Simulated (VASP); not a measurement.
# TiSi (Cmmm) in VASP: notebook

The runs below take TiSi through single point, with PBE.

Everything below comes from runs of VASP 6.6.1. Logs are shortened: lines on timing, memory, paths and dates and some standing lists are left out, and cuts for length are marked.

### Step 1. Starting point

The structure is orthorhombic, space group Cmmm (No. 65). Conventional cell: a = 3.632 Å, b = 4.235 Å, c = 3.804 Å, α = 90.00°, β = 90.00°, γ = 90.00°. Ti (site symmetry mmm) is surrounded by 8 Si at 2.63 to 2.85 Å and 4 Ti at 2.79 Å. Around Si (site symmetry mmm) lie 8 Ti at 2.63 to 2.85 Å and 4 Si at 2.79 Å.

The cell comes from a database or a generator and needn't be the stable form of this composition.

### Step 2. Single point, PBE

File INCAR:

```
ADDGRID = F ; ALGO = Normal
EDIFF = 1E-6 ; ENCUT = 520
GGA = PE ; ISIF = 2
ISMEAR = -1 ; LASPH = T
LCHARG = F ; LREAL = F
LWAVE = F ; NELM = 100
PREC = Accurate ; SIGMA = 0.15
```

File KPOINTS:

```
k-points
0
Gamma
  12 12 9
```

File POSCAR:

```
TiSi
1.0
    1.8161780000     -2.1176240000      0.0000000000
    1.8161780000      2.1176240000      0.0000000000
    0.0000000000      0.0000000000      3.8039340000
Ti Si
1 1
Direct
    0.5000000000      0.5000000000      0.0000000000
    0.0000000000      0.0000000000      0.5000000000
```

Potentials or basis: VASP PAW PBE potentials, release 64 (Ti_sv, Si).

Started as:

```bash
> cat potpaw_PBE.64/Ti_sv/POTCAR potpaw_PBE.64/Si/POTCAR > POTCAR
> mpirun -np 1 vasp_std > vasp.out
```

OUTCAR:

```text
EDIFF = 1E-6
   ENCUT = 520
   GGA = PE
   ISIF = 2
   ISMEAR = -1
   LASPH = T
   LREAL = F
   NELM = 100
   PREC = Accurate

 Found    215 irreducible k-points:

 Following reciprocal coordinates:
            Coordinates               Weight
  0.000000  0.000000  0.000000      1.000000
  0.083333 -0.000000  0.000000      4.000000
  0.166667 -0.000000  0.000000      4.000000
  0.250000 -0.000000  0.000000      4.000000
  0.333333 -0.000000  0.000000      4.000000
  0.416667  0.000000  0.000000      4.000000
   k-points           NKPTS =    215   k-points in BZ     NKDIM =    215   number of bands    NBANDS=     12
   number of dos      NEDOS =    301   number of ions     NIONS =      2
   total plane-waves  NPLWV =  16128
   dimension x,y,z NGX =    24 NGY =   24 NGZ =   28
   dimension x,y,z NGXF=    48 NGYF=   48 NGZF=   56
   ions per type =               1   1
   NGX,Y,Z   is equivalent  to a cutoff of  14.30, 14.30, 12.24 a.u.
   NGXF,Y,Z  is equivalent  to a cutoff of  28.60, 28.60, 24.47 a.u.
 SYSTEM =  unknown system
   PREC   = accura    normal or accurate (medium, high low for compatibility)
   ISTART =      0    job   : 0-new  1-cont  2-samecut
   ICHARG =      2    charge: 1-file 2-atom 10-const
   ISPIN  =      1    spin polarized calculation?
   LNONCOLLINEAR =      F non collinear calculations
   LSORBIT =      F    spin-orbit coupling
   LASPH  =      T    aspherical Exc in radial PAW
   ENCUT  =  520.0 eV  38.22 Ry    6.18 a.u.   5.19  5.19  7.07*2*pi/ulx,y,z
   NELM   =    100;   NELMIN=  2; NELMDL= -5     # of ELM steps
   EDIFF  = 0.1E-05   stopping-criterion for ELM
   LREAL  =      F    real-space projection
[... 7 lines left out ...]
   TEBEG  =    0.0;   TEEND  =   0.0 temperature during run
   PSTRESS=    0.0 pullay stress
   NELECT =      16.0000    total number of electrons
   NUPDOWN=      -1.0000    fix difference up-down
   EMIN   =  10.00;   EMAX   =-10.00  energy-range for DOS
   EFERMI =   0.00;   METHOD = LEGACY
   ISMEAR =    -1;   SIGMA  =   0.15  broadening in eV -4-tet -1-fermi 0-gaus
   EFERMI_NEDOS =   21; number of points for ismear=-14 and -15
   IALGO  =     38    algorithm
   IMIX   =      4    mixing-type and parameters
     AMIX     =   0.40;   BMIX     =  1.00
     AMIX_MAG =   1.60;   BMIX_MAG =  1.00
  volume/ion in A,a.u.               =      14.63        98.73
  Fermi-wavevector in a.u.,A,eV,Ry     =   1.338725  2.529824 24.384157  1.792185
  Thomas-Fermi vector in A             =   2.467173
   LORBIT       =      0    0 simple, 1 ext, 2 COOP (PROOUT), +10 PAW based schemes
   GGA     = PE    functional components
[... 5 lines left out ...]
 non-spin polarized calculation
  energy-cutoff  :      520.00
  volume of cell :       29.26
 maximum number of plane-waves:       814
 NGX is ok and might be reduce to    24
   NGX = 11   NGY = 11   NGZ = 15

 number of electron      16.0000004 magnetization

 Free energy of the ion-electron system (eV)
  ---------------------------------------------------
  ext. energy  EPLUGINS =         0.00000000
  ---------------------------------------------------
  free energy    TOTEN  =       -14.36407091 eV

  energy without entropy =      -14.27076373  energy(sigma->0) =      -14.31741732

 E-fermi :  10.1224     XC(G=0): -11.7310

 val. band max:       10.1142082596   @ k =  -0.4167   0.2500   0.2222
 cond. band min:      10.1250252962   @ k =  -0.4167   0.3333   0.1111
 fundamental gap:      0.0108170366
 Fermi energy:        10.1223898411

 k-point     1 :       0.0000    0.0000    0.0000
  band No.  band energies     occupation
      1     -46.5817      2.00000
      2     -22.9859      2.00000
      3     -22.5793      2.00000
      4     -22.4729      2.00000
      5      -1.6010      2.00000
      6       7.7261      2.00000
      7       8.4471      1.99997
      8       8.9933      1.99892
      9      11.7840      0.00003
     10      12.4601      0.00000
     11      13.0290      0.00000
     12      15.2896      0.00000

 k-point     2 :       0.0833   -0.0000    0.0000
  band No.  band energies     occupation
      1     -46.5771      2.00000
      2     -22.9811      2.00000
      3     -22.5994      2.00000
      4     -22.4885      2.00000
      5      -1.4615      2.00000
      6       7.8361      2.00000
      7       8.3507      1.99999
      8       8.9902      1.99895
      9      11.9122      0.00001
     10      12.4860      0.00000
     11      12.8622      0.00000
     12      14.4786      0.00000

 k-point     3 :       0.1667   -0.0000    0.0000
  band No.  band energies     occupation
      1     -46.5645      2.00000
      2     -22.9682      2.00000
      3     -22.6810      2.00000
      4     -22.5033      2.00000
      5      -1.0481      2.00000
      6       8.0912      2.00000
      7       8.1072      2.00000
      8       8.8372      1.99962
      9      12.1800      0.00000
     10      12.5123      0.00000
     11      12.6512      0.00000
     12      13.0649      0.00000

 k-point     4 :       0.2500   -0.0000    0.0000
  band No.  band energies     occupation
      1     -46.5471      2.00000
      2     -22.9504      2.00000
      3     -22.8119      2.00000
      4     -22.5019      2.00000
      5      -0.3749      2.00000
      6       7.7489      2.00000
      7       7.8072      2.00000
      8       8.7165      1.99983
      9      12.1607      0.00000
     10      12.3245      0.00000
     11      12.5127      0.00000
     12      13.1644      0.00000

 k-point     5 :       0.3333   -0.0000    0.0000
  band No.  band energies     occupation
      1     -46.5297      2.00000
      2     -22.9457      2.00000
      3     -22.9326      2.00000
      4     -22.4954      2.00000
      5       0.5349      2.00000
      6       6.3573      2.00000
      7       7.5326      2.00000
      8       9.0150      1.99876
      9      11.8765      0.00002
     10      12.3924      0.00000
     11      12.9529      0.00000
     12      13.9274      0.00000

 k-point     6 :       0.4167    0.0000    0.0000
  band No.  band energies     occupation
      1     -46.5169      2.00000
      2     -23.0433      2.00000
      3     -22.9196      2.00000
      4     -22.4896      2.00000
      5       1.6300      2.00000
      6       4.8170      2.00000
      7       7.3434      2.00000
      8       9.2240      1.99500
      9      11.7917      0.00003
     10      12.4375      0.00000
     11      13.7361      0.00000
     12      14.8008      0.00000

 [... further k-points ...]
[... 5 lines left out ...]
  --------------------------------------------------------------------------------------
  -------------------------------------------------------------------------------------
  Total        0.0740687     -0.0132919      0.0372113     -0.0000000      0.0000000      0.0000000
  in kB        4.0557849     -0.7278276      2.0375814     -0.0000000      0.0000000      0.0000000
  external PRESSURE =       1.7885129 kB  Pullay stress =       0.0000000 kB

 VOLUME and BASIS-vectors are now :
 -----------------------------------------------------------------------------
  energy-cutoff  :      520.00
  volume of cell :       29.26
      direct lattice vectors                 reciprocal lattice vectors
     1.816178000 -2.117624000  0.000000000     0.275303412 -0.236113682  0.000000000
     1.816178000  2.117624000  0.000000000     0.275303412  0.236113682  0.000000000
     0.000000000  0.000000000  3.803934000     0.000000000  0.000000000  0.262885739

 POSITION                                       TOTAL-FORCE (eV/Angst)
 -----------------------------------------------------------------------------------
      1.81618      0.00000      0.00000        -0.000000      0.000000      0.000000
      0.00000      0.00000      1.90197         0.000000      0.000000      0.000000
 -----------------------------------------------------------------------------------
    total drift:                               -0.000000     -0.000000     -0.000000

  FREE ENERGIE OF THE ION-ELECTRON SYSTEM (eV)
  ---------------------------------------------------
  free  energy   TOTEN  =       -14.3640709090 eV

  energy  without entropy=      -14.2707637292  energy(sigma->0) =      -14.31741732
```

Wall time 22 s (1 thread of Intel Xeon 6975P-C (Granite Rapids), shared host); peak memory 0.21 GiB.

The run converged, but some of its settings lie outside the range that counts as converged, so its numbers aren't taken as properties of the crystal.

Results:

```
Free energy            : -14.3641 eV
Pressure               : 0.2 GPa
Band gap on the k mesh : none (metal or under the smearing width)
```

### Step 3. Single point, PBE

INCAR is that of step 2.

KPOINTS is that of step 2.

File POSCAR:

```
TiSi
1.0
    1.8161780000     -2.1176240000      0.0000000000
    1.8161780000      2.1176240000      0.0000000000
    0.0000000000      0.0000000000      3.8039340000
Ti Si
1 1
Direct
    0.4834930000      0.4984350000      0.0139910000
   -0.0019200000      0.0131110000      0.5008130000
```

Potentials or basis: VASP PAW PBE potentials, release 64 (Ti_sv, Si).

Started as:

```bash
> cat potpaw_PBE.64/Ti_sv/POTCAR potpaw_PBE.64/Si/POTCAR > POTCAR
> mpirun -np 1 vasp_std > vasp.out
```

OUTCAR:

```text
EDIFF = 1E-6
   ENCUT = 520
   GGA = PE
   ISIF = 2
   ISMEAR = -1
   LASPH = T
   LREAL = F
   NELM = 100
   PREC = Accurate

 Found    650 irreducible k-points:

 Following reciprocal coordinates:
            Coordinates               Weight
  0.000000  0.000000  0.000000      1.000000
  0.083333 -0.000000  0.000000      2.000000
 -0.000000  0.083333  0.000000      2.000000
  0.166667 -0.000000  0.000000      2.000000
 -0.000000  0.166667  0.000000      2.000000
  0.250000 -0.000000  0.000000      2.000000
   k-points           NKPTS =    650   k-points in BZ     NKDIM =    650   number of bands    NBANDS=     12
   number of dos      NEDOS =    301   number of ions     NIONS =      2
   total plane-waves  NPLWV =  16128
   dimension x,y,z NGX =    24 NGY =   24 NGZ =   28
   dimension x,y,z NGXF=    48 NGYF=   48 NGZF=   56
   ions per type =               1   1
   NGX,Y,Z   is equivalent  to a cutoff of  14.30, 14.30, 12.24 a.u.
   NGXF,Y,Z  is equivalent  to a cutoff of  28.60, 28.60, 24.47 a.u.
 SYSTEM =  unknown system
   PREC   = accura    normal or accurate (medium, high low for compatibility)
   ISTART =      0    job   : 0-new  1-cont  2-samecut
   ICHARG =      2    charge: 1-file 2-atom 10-const
[... 60 lines left out ...]
 Fermi energy:        10.1198453160

 k-point     1 :       0.0000    0.0000    0.0000
  band No.  band energies     occupation
      1     -46.5814      2.00000
      2     -22.9858      2.00000
      3     -22.5800      2.00000
      4     -22.4734      2.00000
      5      -1.5999      2.00000
      6       7.6916      2.00000
      7       8.4805      1.99996
      8       8.9870      1.99895
      9      11.7762      0.00003
     10      12.4568      0.00000
     11      13.0253      0.00000
     12      15.2950      0.00000
[... 61 lines left out ...]
 k-point     6 :       0.2500   -0.0000    0.0000
  band No.  band energies     occupation
      1     -46.5468      2.00000
      2     -22.9503      2.00000
      3     -22.8127      2.00000
      4     -22.5025      2.00000
      5      -0.3742      2.00000
      6       7.6758      2.00000
      7       7.8767      2.00000
      8       8.7117      1.99983
      9      12.1449      0.00000
     10      12.3220      0.00000
     11      12.4965      0.00000
     12      13.1963      0.00000

 [... further k-points ...]
[... 5 lines left out ...]
  --------------------------------------------------------------------------------------
  -------------------------------------------------------------------------------------
  Total        0.1414643      0.0033988      0.1248695     -0.0000689     -0.0001395     -0.0768420
  in kB        7.7461725      0.1861062      6.8374917     -0.0037741     -0.0076396     -4.2076451
  external PRESSURE =       4.9232568 kB  Pullay stress =       0.0000000 kB

 VOLUME and BASIS-vectors are now :
 -----------------------------------------------------------------------------
  energy-cutoff  :      520.00
  volume of cell :       29.26
      direct lattice vectors                 reciprocal lattice vectors
     1.816178000 -2.117624000  0.000000000     0.275303412 -0.236113682  0.000000000
     1.816178000  2.117624000  0.000000000     0.275303412  0.236113682  0.000000000
     0.000000000  0.000000000  3.803934000     0.000000000  0.000000000  0.262885739

 POSITION                                       TOTAL-FORCE (eV/Angst)
 -----------------------------------------------------------------------------------
      1.78336      0.03164      0.05322         0.331873      0.000206     -0.414406
      1.83650     -2.08579      1.90506        -0.331873     -0.000206      0.414406
 -----------------------------------------------------------------------------------
    total drift:                               -0.000020      0.000051      0.000303

  FREE ENERGIE OF THE ION-ELECTRON SYSTEM (eV)
  ---------------------------------------------------
  free  energy   TOTEN  =       -14.3449660727 eV

  energy  without entropy=      -14.2522267723  energy(sigma->0) =      -14.29859642
```

stdout:

```text
POSCAR found type information on POSCAR TiSi
 POSCAR found :  2 types and       2 ions
 scaLAPACK will be used
 LDA part: xc-table for (Slater+PW92), standard interpolation
 POSCAR, INCAR and KPOINTS ok, starting setup
 FFT: planning ... GRIDC
 FFT: planning ... GRID_SOFT
 FFT: planning ... GRID
 WAVECAR not read
 entering main loop
```

Run time: 63 s. Hardware: 1 thread of Intel Xeon 6975P-C (Granite Rapids), shared host; peak memory 0.35 GiB.

These settings aren't checked as converged: the numbers below hold their error.

Results:

- Free energy: -14.3450 eV
- Pressure: 0.5 GPa
- Largest force: 0.531 eV/Å
- Band gap on the k mesh: none (metal or under the smearing width)

### Step 4. The reference run

An earlier run on the cell as given: functional PBEsol; potentials or basis VASP PAW PBE potentials, release 64 (Ti_sv, Si); cutoff 520 eV; k mesh 10 × 10 × 7; occupations fermi-dirac, width 0.05 eV; no spin polarisation.

- Pressure: -4.3 GPa
- Band gap on the k mesh: none (metal or under the smearing width)
